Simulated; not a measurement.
**NbRh: equation of state**

One table from this session's results is given with a row withheld; the runs are named, their logs left out.

Method: DFT PBE, scalar-relativistic.

## Starting point

It takes space group P4/mmm (No. 123, tetragonal). The conventional cell has a = 2.842 Å, b = 2.842 Å, c = 3.809 Å, α = 90.00°, β = 90.00°, γ = 90.00°. Around Nb (site symmetry 4/mmm) lie 8 Rh at 2.77 Å and 4 Nb at 2.84 Å. Rh (site symmetry 4/mmm) is surrounded by 8 Nb at 2.77 Å and 4 Rh at 2.84 Å.

Coordinates:

```
Nb Rh
1.0
     2.84200    0.00000    0.00000
     0.00000    2.84200    0.00000
     0.00000    0.00000    3.80900
Nb Rh
1 1
Cartesian
  0.0000 0.0000 0.0000
  1.4210 1.4210 1.9045
```

The geometry is a database entry used as it stands. It may stem from high pressure or temperature, or be incomplete, so it serves as a test cell.

Atoms are numbered in the order of the input: Nb1, Rh2.

The first run:

input.yaml reads:

```yaml
crystal:
  lattice:
    - [2.7844772476, 0.0, 0.0]
    - [0.0, 2.7844772476, 0.0]
    - [0.0, 0.0, 3.7319049388]
  atoms:
    - { symbol: Nb, position: [0.0, 0.0, 0.0] }
    - { symbol: Rh, position: [0.5, 0.5, 0.5] }
kpoints:
  mp_grid: { grid: [14, 14, 11] }
scf:
  occupations: { method: fermi_dirac, width: 0.05 }
hamiltonian:
  xc: pbe
  pseudopotentials: { kind: all_electron, lapw: { basis_error: 0.001 } }
output:
  forces: true
  stress: true
  eigenvalues: true
```

Command:

```sh
$ dft run input.yaml --threads 1 --pin off --max-ram 2048MiB --backend cpu --events-out ev --progress --plain --runs-dir out
```

Steps of the session up to this table: Volume × 0.9405, LAPW; Volume × 0.9405, PAW; Volume × 0.9405, crystal datasets; Volume × 0.98, LAPW; Volume × 0.98, PAW; Volume × 1.02, LAPW; Volume × 1.02, PAW; Volume × 1.06, LAPW; Volume × 1.06, PAW; Volume × 1.06, crystal datasets.

One table of the session follows, with a row left open; its other results are not shown here.

It belongs to the step «Fits». 

```
          method  volume (Å³/atom)  pressure (GPa)
            LAPW            14.467           25.36
            LAPW            15.075           12.96
            LAPW            15.383            7.60
            LAPW            15.690            2.77
            LAPW            16.306           -5.48
             PAW            14.467           25.35
             PAW            15.075               ?
             PAW            15.383            7.59
             PAW            15.690            2.77
             PAW            16.306           -5.48
crystal datasets            14.467           25.36
crystal datasets            15.383            7.60
crystal datasets            16.306           -5.48
```

**Question.** Estimate the row for PAW, 15.075.

As computed: pressure (GPa): 12.95. In the column «pressure (GPa)» it lies between crystal datasets, 15.383 (7.60) and LAPW, 15.075 (12.96).

Limits of these values: Shape and positions are held, so a fully relaxed modulus can be lower. Warnings in the runs' records: gradients without spin orbit, crystal datasets made.

Time and hardware: 13 timed runs behind this (inputs of 2 atoms) needed 7.1 to 81 s of wall time each (median 58 s), on one thread of Arm Neoverse V1. The hosts were shared with other jobs. The program was a development build.
